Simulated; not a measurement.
What moves the field gradients of BaLiB3S6?

Cell of run 1: a structure deposited in the COD.

Space group Cc (No. 9); a = 15.1160, b = 8.8240, c = 8.1790 Å, β = 117.46°.

| site | Wyckoff | site symmetry | x | y | z |
| --- | --- | --- | --- | --- | --- |
| Ba | 4a | 1 | 0.7406 | 0.1229 | 0.4754 |
| Li | 4a | 1 | 0.3998 | 0.1029 | 0.4326 |
| B5 | 4a | 1 | 0.2009 | 0.0422 | 0.5465 |
| B7 | 4a | 1 | 0.9819 | 0.0009 | 0.4512 |
| B9 | 4a | 1 | 0.5704 | 0.8186 | 0.5211 |
| S11 | 4a | 1 | 0.4572 | 0.7044 | 0.4384 |
| S13 | 4a | 1 | 0.5711 | 0.0108 | 0.5826 |
| S15 | 4a | 1 | 0.1000 | 0.9125 | 0.5052 |
| S17 | 4a | 1 | 0.3159 | 0.9626 | 0.5833 |
| S19 | 4a | 1 | 0.8775 | 0.8839 | 0.4078 |
| S21 | 4a | 1 | 0.6921 | 0.7483 | 0.5594 |

One atom of each set is listed; the run and its k-mesh use a cell of 22 atoms with edges of 8.75, 8.75, 8.18 Å.

Relaxed positions (PBE, cell held):

Ba (0.7408, 0.1211, 0.4740)
Li (0.3986, 0.1012, 0.4305)
B5 (0.2017, 0.0413, 0.5487)
B7 (0.9813, 0.9997, 0.4492)
B9 (0.5698, 0.8160, 0.5218)
S11 (0.4566, 0.7028, 0.4364)
S13 (0.5705, 0.0105, 0.5808)
S15 (0.1010, 0.9095, 0.5088)
S17 (0.3176, 0.9609, 0.5863)
S19 (0.8768, 0.8806, 0.4058)
S21 (0.6926, 0.7477, 0.5611)

All runs are DFT with the program (plane waves and PAW, scalar-relativistic unless spin–orbit coupling is named, Γ-centred meshes, Fermi–Dirac smearing where given) in this cell.

Run 1: PBE, atoms as given; 420 eV, 4×4×4 k-points, smearing 0.02 eV.
Run 2: PBE, atoms relaxed; 420 eV, 4×4×4 k-points, smearing 0.02 eV.
Run 3: r2SCAN, at the relaxed atoms; 500 eV, 4×4×4 k-points, smearing 0.02 eV.

```json
{"run": "1", "Ba V_zz (η)": "-4.03 (0.88)", "S13 V_zz (η)": "-8.46 (0.80)", "S15 V_zz (η)": "9.52 (0.23)", "S17 V_zz (η)": "-9.10 (0.82)", "S19 V_zz (η)": "8.60 (0.86)"}
{"run": "2", "Ba V_zz (η)": "?", "S13 V_zz (η)": "?", "S15 V_zz (η)": "?", "S17 V_zz (η)": "?", "S19 V_zz (η)": "?"}
{"run": "3", "Ba V_zz (η)": "-4.47 (0.80)", "S13 V_zz (η)": "-8.89 (0.91)", "S15 V_zz (η)": "9.75 (0.30)", "S17 V_zz (η)": "-9.41 (0.92)", "S19 V_zz (η)": "9.22 (0.83)"}
```

V_zz in 10²¹ V/m²; 5 of the 11 sets of like atoms are followed.

(1) Estimate the row of run 2.

## Answers

(1) Ba: -4.28 (0.81); S13: -8.64 (0.86); S15: 9.72 (0.31); S17: -9.24 (0.88); S19: 8.95 (0.84). It lies nearest to run 3, from whose tensors on these sites it differs by 0.44 at most (largest principal value of the difference, on S13). Taken one at a time, the positions of the atoms (as given or relaxed) move the tensors on these sites by up to 0.60 (largest principal value of the change, on S15), the functional (r2SCAN with its higher cutoff) by 0.44 (S13).

Without spin–orbit coupling (the program notes it for Ba) the gradients can shift by some per cent, and by up to a factor of two, as the program warns. In run 1 the atoms aren't at the calculated equilibrium (largest force 0.41 eV/Å).

Cost: 3 timed runs behind this (inputs of 22 atoms) took 2.5 to 8.1 min of wall time each, on one thread of Arm Neoverse V1. Launch command: `dft run input.yaml --threads 1 --pin off --max-ram 3072MiB --backend cpu --events-out ev --progress --plain --runs-dir out`. The hosts were shared, so the times are rough. The program was a development build.
